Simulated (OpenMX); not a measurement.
A run of OpenMX 3.8.5:

Contents of TaC.dat:

```
System.CurrrentDirectory             ./
System.Name                          TaC
DATA.PATH                            ./DFT_DATA13
level.of.stdout                      1
level.of.fileout                     0
Species.Number                       2
<Definition.of.Atomic.Species
  Ta  Ta7.0-s3p2d2           Ta_PBE13
  C   C6.0-s2p2              C_PBE13
Definition.of.Atomic.Species>

Atoms.Number                         2
Atoms.SpeciesAndCoordinates.Unit     FRAC
<Atoms.SpeciesAndCoordinates
    1  Ta    0.0159043361    0.0000000000    0.0000000000   6.500  6.500
    2  C     0.5000000000    0.5000000000    0.5000000000   2.000  2.000
Atoms.SpeciesAndCoordinates>

Atoms.UnitVectors.Unit               Ang
<Atoms.UnitVectors
     0.0000000000    2.2230000000    2.2230000000
     2.2230000000    0.0000000000    2.2230000000
     2.2230000000    2.2230000000    0.0000000000
Atoms.UnitVectors>

scf.XcType                           GGA-PBE
scf.SpinPolarization                 off
scf.ElectronicTemperature            580.226
scf.energycutoff                     560.0
scf.maxIter                          100
scf.EigenvalueSolver                 band
scf.Kgrid                            7 7 7
scf.Mixing.Type                      rmm-diisk
scf.Init.Mixing.Weight               0.05
scf.Min.Mixing.Weight                0.001
scf.Max.Mixing.Weight                0.3
scf.Mixing.History                   25
scf.Mixing.StartPulay                8
scf.criterion                        1.0e-8
MD.Type                              nomd
scf.fixed.grid                       0.000000000000 0.000000000000 0.000000000000
```

Potentials or basis: OpenMX 2013 PBE set, Ta7.0-s3p2d2, C6.0-s2p2, grid cutoff 560 Ry.

Command:

```sh
$ openmx TaC.dat -nt 1 > TaC.std
```

Hardware: 1 thread of Intel(R) Xeon(R) 6975P-C (Granite Rapids), with other jobs on the host.

How long does it take, and how much memory?

Wall time 100 s on 1 thread of Intel(R) Xeon(R) 6975P-C (Granite Rapids), with other jobs on the host, peak memory 0.8 GiB. Counts: k points 172, basis 27, scf iterations 17.
